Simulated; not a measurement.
**Bands of K2S**

```yaml
crystal:
  lattice:
    - [2.54698, -4.38580, 0.00000]
    - [2.54698, 4.38580, 0.00000]
    - [0.00000, 0.00000, 6.52940]
  atoms:
    - { symbol: K, position: [0.34300, 0.65700, 0.25000] }
    - { symbol: K, position: [0.65700, 0.34300, 0.75000] }
    - { symbol: K, position: [0.00000, 0.00000, 0.00000] }
    - { symbol: K, position: [0.00000, 0.00000, 0.50000] }
    - { symbol: S, position: [0.65900, 0.34100, 0.25000] }
    - { symbol: S, position: [0.34100, 0.65900, 0.75000] }
```

Atoms are numbered in the order listed.

The geometry is COD entry 1535958, unchecked; take it as a test cell.

Theory: DFT, PBE, all-electron LAPW, scalar-relativistic.

Settings: a Γ-centred 5×5×4 k mesh, Fermi–Dirac smearing of 0.03 eV, basis error target 0.5 meV/atom, no spin polarisation.

Points in fractions of the reciprocal vectors of this cell: Γ (0, 0, 0), Y (-0.5, 0.5, 0), C0 (-0.334, 0.666, 0), Σ0 (0.334, 0.334, 0), Z (0, 0, 0.5), A0 (0.334, 0.334, 0.5), E0 (-0.334, 0.666, 0.5), T (-0.5, 0.5, 0.5). The path joins them by straight lines in the order Γ–Y–C0–Σ0–Γ–Z–A0–E0–T; legs that retrace an earlier one aren't tabulated. Energies are in eV from the top of the valence band.

Q: Is there a gap, and where are the band edges?

A: 2.79 eV, direct at Γ.

Q: List the levels between -14 and 6 eV at the symmetry points.

A: 
Γ: -13.97, -13.91, -13.74, -13.73, -13.58, -12.92, -12.90, -12.87, -12.78, -12.74, -12.68, -10.44, -10.13, -1.35, -1.32, -1.15, -0.73, -0.59, 0.00, 2.79, 4.19, 4.23, 4.39, 4.82, 4.97, 5.73
Y: -13.98, -13.85, -13.75, -13.56, -13.12, -12.90, -12.87, -12.78, -12.72, -12.68, -9.95, -9.89, -1.51, -0.93, -0.78, -0.77 (×2), -0.70, 3.33, 4.92, 5.16, 5.29, 5.31, 5.55, 5.79
C0: -13.83, -13.80, -13.55, -12.96, -12.92, -12.88, -12.77, -12.71 (×2), -9.95, -9.94, -1.25, -1.20, -1.13, -0.74, -0.70, -0.34, 3.61, 3.75, 5.09, 5.19, 5.84, 5.97
Σ0: -13.83, -13.80, -13.55, -12.96, -12.92, -12.88, -12.77, -12.71 (×2), -9.95, -9.94, -1.25, -1.20, -1.13, -0.74, -0.70, -0.34, 3.61, 3.75, 5.09, 5.19, 5.84, 5.97
Z: -13.86 (×2), -13.82 (×2), -12.87 (×2), -12.81 (×2), -12.79 (×2), -10.19 (×2), -1.12 (×2), -1.06 (×2), -0.92 (×2), 4.31 (×2), 5.10 (×2), 5.20 (×2)
A0: -13.82 (×2), -12.90 (×2), -12.83 (×2), -12.73 (×2), -9.88 (×2), -1.46 (×2), -0.86 (×2), -0.70 (×2), 4.71 (×2), 5.44 (×2)
E0: -13.82 (×2), -12.90 (×2), -12.83 (×2), -12.73 (×2), -9.88 (×2), -1.46 (×2), -0.86 (×2), -0.70 (×2), 4.71 (×2), 5.44 (×2)
T: -13.93 (×2), -13.91 (×2), -13.00 (×2), -12.78 (×2), -12.71 (×2), -9.86 (×2), -1.61 (×2), -0.75 (×2), -0.62 (×2), 4.43 (×2), 5.67 (×2), 5.67 (×2)

The run behind this (6 atoms in its input) took 34 s of wall time on 2 threads (processor not recorded). The program was a development build.
